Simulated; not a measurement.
YTl under changes of volume

One of the cells (26.388 Å³/atom); the others are scaled copies at fixed shape and fractional positions:

```
Tl Y
1.0
     3.75100    0.00000    0.00000
     0.00000    3.75100    0.00000
     0.00000    0.00000    3.75100
Tl Y
1 1
Direct
  0.00000 0.00000 0.00000
  0.50000 0.50000 0.50000
```

```yaml
Program: an electronic-structure code
Functional: PBE
Potentials_or_basis: built-in PAW
Cutoff: "420 eV (not typed: the program's choice for these potentials)"
k_mesh: 7 × 7 × 7
Occupations: fermi-dirac, width 0.05 eV
Spin: no spin polarisation
```

```csv
volume (Å³/atom),energy over the lowest point (meV/atom),pressure (GPa)
24.805,51.91,7.0
25.333,?,?
25.861,17.43,3.8
26.388,7.58,2.4
26.916,1.92,1.2
27.444,0.00,0.1
27.972,1.46,-0.9
```

**Question.** What does the run at 25.333 Å³/atom give?

**Answer.** Energy over the lowest point 32.00 meV/atom; pressure 5.3 GPa.

Worked out: A Birch-Murnaghan fit of order 3 (a polynomial in V^(-2/3)) to the other rows has its minimum at 27.47 Å³/atom with B0 = V·E''(V) = 53 GPa and B' = 4.9. It gives 32.02 meV/atom at 25.333 Å³/atom, against the run's 32.00, and -dE/dV = 5.2 GPa, against 5.3.

Energies are extrapolated to zero smearing.

Cost: 7 timed runs behind this (PBE single point; inputs of 2 atoms) took 0.7 to 0.94 s of wall time each (median 0.71 s), on 2 threads of Arm Neoverse V1. Launch command: `dft run input.yaml --threads 2 --pin off --max-ram 5120MiB --backend cpu --events-out ev --progress --plain --runs-dir out`. The hosts were shared with other jobs. The program was a development build.
